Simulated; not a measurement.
# Hf3Al4C6, one structure, two calculations

Cell: a computed structure from the Materials Project (it need not be an observed phase).

```
CELL_PARAMETERS angstrom
1.66436 0.96092 16.30324
-1.66436 0.96092 16.30324
0.00000 -1.92183 16.30324
ATOMIC_POSITIONS crystal
Hf 0.61243 0.61243 0.61243
Hf 0.38757 0.38757 0.38757
Hf 0.00000 0.00000 0.00000
Al 0.23229 0.23229 0.23229
Al 0.85240 0.85240 0.85240
Al 0.76771 0.76771 0.76771
Al 0.14760 0.14760 0.14760
C 0.30592 0.30592 0.30592
C 0.19243 0.19243 0.19243
C 0.08242 0.08242 0.08242
C 0.69408 0.69408 0.69408
C 0.91758 0.91758 0.91758
C 0.80757 0.80757 0.80757
```

Atoms are numbered from 1 in the order listed; like atoms form one site, named after its first atom.

First run. The numbers come from a DFT calculation (PBE, plane waves and PAW, scalar-relativistic, 420 eV cutoff, Γ-centred 10×10×10 k-points, Fermi–Dirac smearing 0.02 eV).

```
site  atom  V_zz (10²¹ V/m²)     η
 Hf1     1              1.16  0.00
 Hf3     3             -1.72  0.00
 Al4     4             -3.08  0.00
 Al5     5              5.04  0.00
  C8     8            -0.039  0.00
  C9     9              1.17  0.00
 C10    10             -0.36  0.00
```

Second run. The same atoms and settings, except that the mesh is 11×11×11 and the Fermi–Dirac smearing is 0.05 eV.

**Question.** What does the second run give?

**Answer.** 

| site | atom | V_zz | η | change of V_zz |
| --- | --- | --- | --- | --- |
| Hf1 | 1 | 1.12 | 0.00 | -0.04 |
| Hf3 | 3 | -1.70 | 0.00 | +0.02 |
| Al4 | 4 | -3.09 | 0.00 | -0.01 |
| Al5 | 5 | 5.05 | 0.00 | +0.01 |
| C8 | 8 | -0.086 | 0.00 | -0.05 |
| C9 | 9 | 1.22 | 0.00 | +0.05 |
| C10 | 10 | -0.35 | 0.00 | +0.01 |

The largest change of V_zz is on C9, from 1.17 to 1.22.

Without spin–orbit coupling the gradients at and beside Hf can be off by some per cent, at some sites by more.

Of two timed runs behind this (inputs of 13 atoms), the shorter needed 2.1 min of wall time and the longer 2.6 min, on one thread of Intel Xeon Platinum 8375C (Ice Lake). Launch command: `dft run input.yaml --threads 1 --pin off --max-ram 2560MiB --backend cpu --events-out ev --progress --plain --runs-dir out`. The hosts were shared, and the program was a development build.
